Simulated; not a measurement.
# HgTe: energy above lowest point against volume scale

All results are calculated. Free energy against uniform scaling of the volume at fixed shape and fractions; periodic cell, basis, potentials, k mesh and filling as listed.

The cell before it is scaled or strained (space group P3_221, No. 154):
```
cell vectors (Å)
   4.6629     0.0000     0.0000
  -2.3315     4.0382     0.0000
   0.0000     0.0000    10.4080
atoms (fractions of the cell vectors)
Hg  0.68832  0.68832  0.00000
Hg  0.31168  0.00000  0.66667
Hg  0.00000  0.31168  0.33333
Te  0.51372  0.51372  0.50000
Te  0.48628  0.00000  0.16667
Te  0.00000  0.48628  0.83333
```

Settings of every row: functional LDA; dispersion none; potentials PAW; wave cutoff 500 eV; density cutoff 2000 eV; k mesh 6x6x2; k shift 0x0x0; occupations fixed; smearing width 0 eV; spin none.

Limits: no spin-orbit coupling, which can matter with elements this heavy; the cell comes from a prototype or a list of computed structures and needn't be the stable phase.

| row | volume scale | V (Å³/atom) | energy above lowest point (meV/atom) |
| --- | --- | --- | --- |
| 1 | 0.9 | 29.397 | 5.3 |
| 2 | 0.925 | 30.214 | 0 |
| 3 | 0.95 | 31.03 | ? |
| 4 | 0.975 | 31.847 | 10.5 |
| 5 | 1 | 32.663 | 24.3 |
| 6 | 1.025 | 33.48 | 42.5 |
| 7 | 1.05 | 34.296 | 64.6 |
| 8 | 1.075 | 35.113 | 89.8 |
| 9 | 1.1 | 35.93 | 117.7 |

Question: what energy above lowest point should row 3 give?

Worked fit of energy above lowest point. Take u = (V_r/V)^(2/3) − 1 with V_r = 33.072 Å³ an atom, which is twice the finite (Eulerian) strain; such expansions in the strain, on which the Birch-Murnaghan equation of state is built, carry the rest volume and the bulk modulus. The shown rows have u = 0.0817, 0.06211, 0.02548, 0.00833, -0.00814, -0.02394, -0.03914, -0.05376. Least squares give energy above lowest point = 32.9 − 1110.8 × u + 8991 × u² + 5776 × u³ meV/atom; a parabola predicts inner rows, each left out in turn, worse (root mean square 0.42 against 0.045 meV/atom). All shown rows lie on it to the printed digit. Its lowest point lies at u = 0.0585, or V = 30.37 Å³ an atom, and the curvature there gives the bulk modulus at fixed shape and fractions, B = (4/9)(1 + u)² E″(u)/V = 52.6 GPa. Letting shape and atoms relax would as a rule lower it, by much in layered, chain or molecular crystals. The withheld row has u = 0.0434, so the fit gives 32.9 − 1110.8 × (0.0434) + 8991 × (0.0434)² + 5776 × (0.0434)³ = 2.1 meV/atom.

The calculation gave 2.1 meV/atom. The fit meets it to the printed digit.

Time and hardware: 9 timed runs behind this (inputs of 6 atoms) needed 13 to 14 s of wall time each (median 13 s), on one thread of Arm Neoverse V1. The hosts were shared, and the program was a development build.
